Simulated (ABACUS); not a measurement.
# Pb (P6_3/mmc) in ABACUS: notebook

The runs below take Pb through equation of state, with PBE.

All numbers are computed with ABACUS 3.10.1; they aren't measurements. Logs are shortened: lines on timing, memory, paths and dates and some standing lists are left out, and cuts for length are marked.

**1. The crystal as given**

It takes space group P6_3/mmc (No. 194, hexagonal). The conventional cell has a = 3.480 Å, b = 3.480 Å, c = 5.590 Å, α = 90.00°, β = 90.00°, γ = 120.00°. Pb (site symmetry -6m2) has 12 Pb at 3.44 to 3.48 Å as nearest neighbours.

This isn't the form of Pb at room conditions, which is fcc.

**2. Equation of state, PBE, 27.55 Å³/atom (volume scaled by 0.94)**

INPUT

```
INPUT_PARAMETERS
suffix              Pb
calculation         scf
basis_type          lcao
pseudo_dir          ./
orbital_dir         ./
symmetry            1
dft_functional      pbe
ecutwfc             100
pseudo_rcut         10
nspin               1
nbands              18
ks_solver           genelpa
smearing_method     fd
smearing_sigma      0.00367493
scf_thr             1e-07
scf_nmax            100
mixing_type         broyden
mixing_beta         0.7
cal_force           1
cal_stress          1
out_mul             1
```

STRU

```
ATOMIC_SPECIES
Pb 207.2000 Pb.upf

NUMERICAL_ORBITAL
Pb_confined-atom_8au_2s2p2d.orb

LATTICE_CONSTANT
1.8897261246

LATTICE_VECTORS
3.4089596583 0.0000000000 0.0000000000
-1.7044798292 2.9522456646 0.0000000000
0.0000000000 0.0000000000 5.4758863477

ATOMIC_POSITIONS
Direct

Pb
0.0
2
0.6666666667 0.3333333333 0.7500000000 1 1 1
0.3333333333 0.6666666667 0.2500000000 1 1 1
```

KPT

```
K_POINTS
0
Gamma
9 9 5 0 0 0
```

Potentials or basis: PseudoDojo NC SR 0.4.1 PBE standard, DZP LCAO (the cutoffs set its grid).

Run with:

```sh
OMP_NUM_THREADS=1 mpirun -np 4 abacus > log
```

running log:

```text
ABACUS v3.10.1

               Atomic-orbital Based Ab-initio Computation at UStc

 ------------------------------------------------------------------------------------

 READING GENERAL INFORMATION
                           global_out_dir = OUT.Pb/
                           global_in_card = INPUT
                               pseudo_dir = ./
                              orbital_dir = ./
                                    DSIZE = 4
                                    GSIZE = 1

 READING UNITCELL INFORMATION
                                    ntype = 1
                  lattice constant (Bohr) = 1.88973
              lattice constant (Angstrom) = 1

 READING ATOM TYPE 1
                               atom label = Pb
                      L=0, number of zeta = 2
                      L=1, number of zeta = 2
                      L=2, number of zeta = 2
             number of atom for this type = 2

                        TOTAL ATOM NUMBER = 2
DIRECT COORDINATES
    atom                   x                   y                   z     mag                  vx                  vy                  vz
taud_Pb1            0.6666666667        0.3333333333        0.7500000000  0.0000        0.0000000000        0.0000000000        0.0000000000
taud_Pb2            0.3333333333        0.6666666667        0.2500000000  0.0000        0.0000000000        0.0000000000        0.0000000000

                          Volume (Bohr^3) = 371.899
                             Volume (A^3) = 55.1097

 Lattice vectors: (Cartesian coordinate: in unit of a_0)
             +3.40896                  +0                  +0
             -1.70448            +2.95225                  +0
                   +0                  +0            +5.47589
 Reciprocal vectors: (Cartesian coordinate: in unit of 2 pi/a_0)
            +0.293345           +0.169363                  -0
                   -0           +0.338725                  -0
                   +0                  -0           +0.182619
 The esolver type has been set to : ksdft_lcao

                PAO radial cut off (Bohr) = 10

 Read in pseudopotential file is Pb.upf
                     pseudopotential type = NC
          exchange-correlation functional = PBE
                 nonlocal core correction = 1
                        valence electrons = 14
                                     lmax = 2
                           number of zeta = 3
                     number of projectors = 6
                           L of projector = 0
                           L of projector = 0
                           L of projector = 1
                           L of projector = 1
                           L of projector = 2
                           L of projector = 2
     initial pseudo atomic orbital number = 18

 SETUP THE ELECTRONS NUMBER
            electron number of element Pb = 14
      total electron number of element Pb = 28
            AUTOSET number of electrons:  = 28
                           occupied bands = 14
                                   NLOCAL = 36
                                   NBANDS = 18
                                   NBANDS = 18
                                   NLOCAL = 36

%%%%%%%%%%%%%%%%%%%%%%%%%%%%%%%%%%%%%%%%%%%%%%%%%%%%%%%%%%%%%%%%%%%%%%%%%%%%%%%%%%%%%%%%%%%%%%%%%%%%%%%%%%
 Warning: the number of valence electrons in pseudopotential > 4 for Pb: [Xe] 4f14 5d10 6s2 6p2
 Pseudopotentials with additional electrons can yield (more) accurate outcomes, but may be less efficient.
 If you're confident that your chosen pseudopotential is appropriate, you can safely ignore this warning.
%%%%%%%%%%%%%%%%%%%%%%%%%%%%%%%%%%%%%%%%%%%%%%%%%%%%%%%%%%%%%%%%%%%%%%%%%%%%%%%%%%%%%%%%%%%%%%%%%%%%%%%%%%

 SETUP THE PLANE WAVE BASIS
 energy cutoff for charge/potential (unit:Ry) = 400
            fft grid for charge/potential = [ 45, 45, 72 ]
                        fft grid division = [ 5, 5, 3 ]
        big fft grid for charge/potential = [ 9, 9, 24 ]
                                     nbxx = 486
                                     nrxx = 36450

 SETUP PLANE WAVES FOR CHARGE/POTENTIAL
                    number of plane waves = 50315
                         number of sticks = 1147

 PARALLEL PW FOR CHARGE/POTENTIAL
     PROC   COLUMNS(POT)             PW
        1            287          12581
        2            287          12581
        3            286          12576
        4            287          12577
 --------------- sum -------------------
        4           1147          50315
                            number of |g| = 2177
                                  max |g| = 36.1795
                                  min |g| = 0.114735

----------- Double Check Mixing Parameters Begin ------------
mixing_type: broyden
mixing_beta: 0.7
mixing_gg0: 1
mixing_gg0_min: 0.1
mixing_ndim: 8
----------- Double Check Mixing Parameters End ------------

 LATTICE VECTORS: (CARTESIAN COORDINATE: IN UNIT OF A0)
[... 76 lines left out ...]

           k-point number in this process = 36
       minimum distributed K point number = 36
[... stars of the k points ...]

[... K-POINTS CARTESIAN COORDINATES: 36 rows ...]

[... K-POINTS DIRECT COORDINATES: 36 rows ...]

 SETUP PLANE WAVES FOR WAVE FUNCTIONS
     energy cutoff for wavefunc (unit:Ry) = 100
              fft grid for wave functions = [ 45, 45, 72 ]
                    number of plane waves = 8183
                         number of sticks = 349

 PARALLEL PW FOR WAVE FUNCTIONS
     PROC   COLUMNS(POT)             PW
        1             87           2047
        2             88           2046
        3             86           2044
        4             88           2046
 --------------- sum -------------------
        4            349           8183

 SET NONLOCAL PSEUDOPOTENTIAL PROJECTORS
 max number of nonlocal projetors among all species is 6

 -------------------------------------------
 SELF-CONSISTENT
 -------------------------------------------

 SETUP SEARCHING RADIUS FOR PROGRAM TO SEARCH ADJACENT ATOMS
                  longest orb rcut (Bohr) = 8
   longest nonlocal projector rcut (Bohr) = 2.46
                     search radius (Bohr) = 20.9
              searching radius is (Bohr)) = 20.9
         searching radius unit is (Bohr)) = 1.89
                         PeriodicBoundary = 1
                        Radius(unit:lat0) = 11.1
                                   glayer = [ 5, 5, 4 ]
                             glayer_minus = [ 4, 4, 3 ]

Find the coordinate range of the input atom(unit:lat0).
                                  min_tau = [ -20.5, -10.8, -15.1 ]
                                  max_tau = [ 22.2, 13.8, 20.5 ]
                                BoxNumber = [ 9, 9, 7 ]

 SETUP EXTENDED REAL SPACE GRID FOR GRID INTEGRATION
                          real space grid = [ 45, 45, 72 ]
                 big cell numbers in grid = [ 9, 9, 24 ]
             meshcell numbers in big cell = [ 5, 5, 3 ]
                        extended fft grid = [ 13, 13, 19 ]
                dimension of extened grid = [ 36, 36, 63 ]
                            UnitCellTotal = 75
              Atom number in sub-FFT-grid = 2
    Local orbitals number in sub-FFT-grid = 36
                                ParaV.nnr = 18306
                                 init_chg = atomic

 LCAO ALGORITHM --------------- ION=   1  ELEC=   1--------------------------------

 Density error is 0.0112677879459
----------------------------------------------------------
     Energy           Rydberg                 eV
----------------------------------------------------------
 E_KohnSham     -281.4954564739      -3829.9421691560
 E_Harris       -282.1692502811      -3839.1096042113
 E_Fermi        0.9592582652         13.0513782604
----------------------------------------------------------
[... 56 lines left out ...]
 LCAO ALGORITHM --------------- ION=   1  ELEC=   7--------------------------------

 Density error is 3.91024565217e-08
----------------------------------------------------------
     Energy           Rydberg                 eV
----------------------------------------------------------
 E_KohnSham     -281.4961819509      -3829.9520397766
 E_KS(sigma->0) -281.4958518140      -3829.9475480339
 E_Harris       -281.4961843390      -3829.9520722688
 E_band         -1.5137178803        -20.5951883371
 E_one_elec     -50.2361937957       -683.4984814538
 E_Hartree      47.1657775029        641.7233246399
 E_xc           -80.0789049060       -1089.5293963220
 E_Ewald        -198.3462004783      -2698.6385031553
 E_entropy(-TS) -0.0006602738        -0.0089834853
 E_descf        0.0000000000         0.0000000000
 E_exx          0.0000000000         0.0000000000
 E_Fermi        0.9559254729         13.0060332946
----------------------------------------------------------

 charge density convergence is achieved
 final etot is -3829.9520398 eV
 EFERMI = 13.006033295 eV

 STATE ENERGY(eV) AND OCCUPATIONS    NSPIN == 1
 1/36 kpoint (Cartesian) = 0.0000 0.0000 0.0000 (1575 pws)
       1       -4.27896     0.00493827
       2       -4.20867     0.00493827
       3       -4.20867     0.00493827
       4       -4.20601     0.00493827
       5       -4.17798     0.00493827
       6       -4.17798     0.00493827
[... 10 lines left out ...]
      17        21.0143    1.36376e-72
      18        21.9223    1.76966e-80
[... 83 lines left out ...]
       2       -4.26114      0.0296296
       3       -4.16352      0.0296296
       4       -4.15368      0.0296296
       5       -4.15254      0.0296296
       6       -4.12735      0.0296296
[... 10 lines left out ...]
      17        19.9669    1.02339e-62
      18        20.5131    1.84607e-67

[... levels at 30 further k points ...]

 correction force for each atom along direction 1 is -2.07820e-14
 correction force for each atom along direction 2 is -1.43340e-14
 correction force for each atom along direction 3 is 1.08516e-14
------------------------------------------------------------------------------------------
 TOTAL-FORCE (eV/Angstrom)
------------------------------------------------------------------------------------------
                       Pb1         0.0000000000         0.0000000000         0.0000000000
                       Pb2         0.0000000000         0.0000000000         0.0000000000
------------------------------------------------------------------------------------------

----------------------------------------------------------------
 TOTAL-STRESS (KBAR)
----------------------------------------------------------------
        84.6922117162         0.0000000014        -0.0000000000
         0.0000000014        84.6922117142         0.0000000000
        -0.0000000000        -0.0000000000       136.3413064553
----------------------------------------------------------------
 TOTAL-PRESSURE: 101.908577 KBAR

 --------------------------------------------
 !FINAL_ETOT_IS -3829.9520397765822963 eV
 --------------------------------------------
```

Wall time 3.3 s (4 MPI ranks of INTEL XEON PLATINUM 8581C at 2.10GHz (Emerald Rapids), shared host); peak memory 0.44 GiB.

What came out:

* Free energy: -3829.9520 eV
* Pressure: 10.2 GPa
* Band gap on the k mesh: none (metal or under the smearing width)

Caveat: the atomic orbitals were generated for these runs and aren't a published set; the basis of atomic orbitals isn't converged, which shifts pressures, moduli and gaps.

**3. Equation of state, PBE, 28.14 Å³/atom (volume scaled by 0.96)**

INPUT is that of step 2.

Changes to STRU since step 2:

```diff
@@ -10,5 +10,5 @@
 LATTICE_VECTORS
-3.4089596583 0.0000000000 0.0000000000
--1.7044798292 2.9522456646 0.0000000000
-0.0000000000 0.0000000000 5.4758863477
+3.4329672075 0.0000000000 0.0000000000
+-1.7164836037 2.9730368121 0.0000000000
+0.0000000000 0.0000000000 5.5144501982
```

KPT is that of step 2.

Potentials or basis: PseudoDojo NC SR 0.4.1 PBE standard, DZP LCAO (the cutoffs set its grid).

Run with:

```sh
OMP_NUM_THREADS=1 mpirun -np 4 abacus > log
```

Run time: 3.4 s. Hardware: 4 MPI ranks of INTEL XEON PLATINUM 8581C at 2.10GHz (Emerald Rapids), shared host; peak memory 0.44 GiB.

It converged, with:

```yaml
Free_energy: -3830.0207 eV
Pressure: 8.6 GPa
Band_gap_on_the_k_mesh: none (metal or under the smearing width)
```

Caveat: the atomic orbitals were generated for these runs and aren't a published set; the basis of atomic orbitals isn't converged, which shifts pressures, moduli and gaps.

**4. Equation of state, PBE, 28.73 Å³/atom (volume scaled by 0.98)**

INPUT is that of step 3.

Changes to STRU since step 3:

```diff
@@ -10,5 +10,5 @@
 LATTICE_VECTORS
-3.4329672075 0.0000000000 0.0000000000
--1.7164836037 2.9730368121 0.0000000000
-0.0000000000 0.0000000000 5.5144501982
+3.4566435916 0.0000000000 0.0000000000
+-1.7283217958 2.9935411621 0.0000000000
+0.0000000000 0.0000000000 5.5524820910
```

KPT is that of step 3.

Run with:

```sh
OMP_NUM_THREADS=1 mpirun -np 4 abacus > log
```

Wall time 3.1 s (4 MPI ranks of INTEL XEON PLATINUM 8581C at 2.10GHz (Emerald Rapids), shared host); peak memory 0.44 GiB.

Results (log left out):

```yaml
Free_energy: -3830.0786 eV
Pressure: 7.2 GPa
Band_gap_on_the_k_mesh: none (metal or under the smearing width)
```

Caveat: the atomic orbitals were generated for these runs and aren't a published set; the basis of atomic orbitals isn't converged, which shifts pressures, moduli and gaps.

**5. Equation of state, PBE, 29.31 Å³/atom**

INPUT is that of step 4.

Changes to STRU since step 4:

```diff
@@ -10,5 +10,5 @@
 LATTICE_VECTORS
-3.4566435916 0.0000000000 0.0000000000
--1.7283217958 2.9935411621 0.0000000000
-0.0000000000 0.0000000000 5.5524820910
+3.4800000000 0.0000000000 0.0000000000
+-1.7400000000 3.0137684052 0.0000000000
+0.0000000000 0.0000000000 5.5900000000
```

KPT is that of step 4.

Run with:

```sh
OMP_NUM_THREADS=1 mpirun -np 4 abacus > log
```

It took 3.1 s on 4 MPI ranks of INTEL XEON PLATINUM 8581C at 2.10GHz (Emerald Rapids), shared host; peak memory 0.44 GiB.

The run converged. Its results:

```yaml
Free_energy: -3830.1267 eV
Pressure: 5.9 GPa
Band_gap_on_the_k_mesh: none (metal or under the smearing width)
```

Caveat: the atomic orbitals were generated for these runs and aren't a published set; the basis of atomic orbitals isn't converged, which shifts pressures, moduli and gaps.

**6. Equation of state, PBE, 29.90 Å³/atom (volume scaled by 1.02)**

INPUT is that of step 5.

Changes to STRU since step 5:

```diff
@@ -10,5 +10,5 @@
 LATTICE_VECTORS
-3.4800000000 0.0000000000 0.0000000000
--1.7400000000 3.0137684052 0.0000000000
-0.0000000000 0.0000000000 5.5900000000
+3.5030470293 0.0000000000 0.0000000000
+-1.7515235146 3.0337277180 0.0000000000
+0.0000000000 0.0000000000 5.6270209464
```

KPT is that of step 5.

Potentials or basis: PseudoDojo NC SR 0.4.1 PBE standard, DZP LCAO (the cutoffs set its grid).

Run with:

```sh
OMP_NUM_THREADS=1 mpirun -np 4 abacus > log
```

It took 3 s on 4 MPI ranks of INTEL XEON PLATINUM 8581C at 2.10GHz (Emerald Rapids), shared host; peak memory 0.44 GiB.

The run converged. Its results:

```
Free energy            : -3830.1660 eV
Pressure               : 4.8 GPa
Band gap on the k mesh : none (metal or under the smearing width)
```

Caveat: the atomic orbitals were generated for these runs and aren't a published set; the basis of atomic orbitals isn't converged, which shifts pressures, moduli and gaps.

**7. Equation of state, PBE, 30.49 Å³/atom (volume scaled by 1.04)**

INPUT is that of step 6.

Changes to STRU since step 6:

```diff
@@ -10,5 +10,5 @@
 LATTICE_VECTORS
-3.5030470293 0.0000000000 0.0000000000
--1.7515235146 3.0337277180 0.0000000000
-0.0000000000 0.0000000000 5.6270209464
+3.5257947253 0.0000000000 0.0000000000
+-1.7628973626 3.0534278007 0.0000000000
+0.0000000000 0.0000000000 5.6635610674
```

KPT is that of step 6.

Run with:

```sh
OMP_NUM_THREADS=1 mpirun -np 4 abacus > log
```

Wall time 3 s (4 MPI ranks of INTEL XEON PLATINUM 8581C at 2.10GHz (Emerald Rapids), shared host); peak memory 0.44 GiB.

It converged, with:

| Property | Result |
| --- | --- |
| Free energy | -3830.1973 eV |
| Pressure | 3.8 GPa |
| Band gap on the k mesh | none (metal or under the smearing width) |

Caveat: the atomic orbitals were generated for these runs and aren't a published set; the basis of atomic orbitals isn't converged, which shifts pressures, moduli and gaps.

**8. Equation of state, PBE, 31.07 Å³/atom (volume scaled by 1.06)**

INPUT is that of step 7.

Changes to STRU since step 7:

```diff
@@ -10,5 +10,5 @@
 LATTICE_VECTORS
-3.5257947253 0.0000000000 0.0000000000
--1.7628973626 3.0534278007 0.0000000000
-0.0000000000 0.0000000000 5.6635610674
+3.5482526220 0.0000000000 0.0000000000
+-1.7741263110 3.0728769098 0.0000000000
+0.0000000000 0.0000000000 5.6996356773
```

KPT is that of step 7.

Run with:

```sh
OMP_NUM_THREADS=1 mpirun -np 4 abacus > log
```

It took 2.9 s on 4 MPI ranks of INTEL XEON PLATINUM 8581C at 2.10GHz (Emerald Rapids), shared host; peak memory 0.44 GiB.

Results (log left out):

- Free energy: -3830.2216 eV
- Pressure: 2.9 GPa
- Band gap on the k mesh: none (metal or under the smearing width)

Caveat: the atomic orbitals were generated for these runs and aren't a published set; the basis of atomic orbitals isn't converged, which shifts pressures, moduli and gaps.

**9. Equation of state, PBE**

Potentials or basis: PseudoDojo NC SR 0.4.1 PBE standard, DZP LCAO (the cutoffs set its grid).

No new run: the results of the series are fitted here.

What came out:

```yaml
Equilibrium_volume: "33.37 Å³/atom (rough: see the caveat)"
Bulk_modulus_at_fixed_shape_and_positions: 34 GPa (rough)
```

Energy against volume, from the lowest point:
| volume (Å³/atom) | energy (meV/atom) |
| --- | --- |
| 27.555 | 134.76 |
| 28.141 | 100.40 |
| 28.727 | 71.50 |
| 29.314 | 47.42 |
| 29.900 | 27.78 |
| 30.486 | 12.15 |
| 31.073 | 0.00 |

Caveat: the atomic orbitals were generated for these runs and aren't a published set; the minimum lies near or beyond the end of the volumes run; the cell was scaled at fixed shape and fractional positions, which overstates the stiffness of a crystal with free parameters, most of all of layers and chains; the basis of atomic orbitals isn't converged, which shifts pressures, moduli and gaps. The run has no spin-orbit coupling, so splittings on Pb are missing.
